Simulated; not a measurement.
The system is ZrSi.

```xyz
4
Lattice="1.8820 -4.9585 0.0000 1.8820 4.9585 0.0000 0.0000 0.0000 3.7480" Properties=species:S:1:pos:R:3 pbc="T T T"
Zr    1.8820   -1.4439    0.9370
Zr    1.8820    1.4439    2.8110
Si    1.8820   -4.1889    0.9370
Si    1.8820    4.1889    2.8110
```

```yaml
Program: an electronic-structure code
Task: single point
Functional: PBE
Potentials_or_basis: built-in PAW
Cutoff: "420 eV (not typed: the program's choice for these potentials)"
k_mesh: 8 × 8 × 7
Occupations: fermi-dirac, width 0.05 eV
Spin: no spin polarisation
```

On this cell: pressure 1.8 GPa; largest force 0.109 eV/Å; band gap on the k mesh none (metal or under the smearing width).

The same run follows on a disturbed copy (atoms moved at random, drawn with an rms of 0.05 Å):

```
Zr Si
1.0
     1.88200   -4.95850    0.00000
     1.88200    4.95850    0.00000
     0.00000    0.00000    3.74800
Zr Si
2 2
Direct
  0.64085 0.34686 0.23391
  0.35024 0.64467 0.75704
  0.91790 0.07653 0.23947
  0.05634 0.91183 0.76147
```

What changes?

The energy (extrapolated to zero smearing) moves by +25.4 meV/atom; pressure 2.3 GPa; largest force 1.296 eV/Å; band gap on the k mesh none (metal or under the smearing width).

Forces in eV/Å, atoms in the order of the input:
```
Zr  -0.222  0.414  0.859
Zr  -0.151  0.071 -0.628
Si   0.015  0.098  0.870
Si   0.357 -0.583 -1.101
```

Stress tensor (GPa, compression positive):
```
 1.69 -0.04 -0.16
-0.04  2.65 -0.09
-0.16 -0.09  2.69
```

Cost: of two timed runs behind this (PBE single point; inputs of 4 atoms), the shorter needed 3.4 s of wall time and the longer 15 s, on 2 threads of Intel Xeon at 2.7 GHz. Launch command: `dft run input.yaml --threads 2 --pin off --max-ram 5120MiB --backend cpu --events-out ev --progress --plain --runs-dir out`. The hosts were shared, so the times are rough. The program was a development build.
